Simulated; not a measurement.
BiO:

```
CELL_PARAMETERS angstrom
1.99990 1.15464 3.12233
-1.99990 1.15464 3.12233
0.00000 -2.30928 3.12233
ATOMIC_POSITIONS crystal
Bi 0.00727 0.00727 0.00727
O 0.26773 0.26773 0.26773
```

The cell comes from a database or a generator and needn't be the stable form of this composition.

Base run:

* Program: an electronic-structure code
* Functional: PBEsol
* Potentials or basis: all-electron LAPW, scalar-relativistic
* Cutoff: 295 eV (chosen from the basis error)
* Basis error allowed: 0.001 eV/atom
* k mesh: 8 × 8 × 8
* Occupations: fermi-dirac, width 0.05 eV
* Spin: no spin polarisation

Its results: band gap on the k mesh none (metal or under the smearing width); pressure -2.9 GPa; largest force 0.035 eV/Å.

**Question.** The run is repeated on the same cell with these changes: functional from PBEsol to LDA. What comes out?

**Answer.** Band gap on the k mesh none (metal or under the smearing width); pressure -5.0 GPa; largest force 0.044 eV/Å.

LDA binds more tightly than PBEsol, so the same cell stands under less pressure.

Caveats: spin-orbit coupling is left out, which moves the levels of the heavy elements; an odd number of electrons without spin polarisation forces a metal; a magnetic or distorted state may lie lower.

Wall times with 2 atoms in the input: LDA band structure, 41 s; PBEsol band structure, 45 s. They ran on one thread of Arm Neoverse V2. Launch command: `dft run input.yaml --threads 1 --pin off --max-ram 3072MiB --backend cpu --events-out ev --progress --plain --runs-dir out`. Each time covers all that its run computed. The hosts were shared, and the program was a development build.
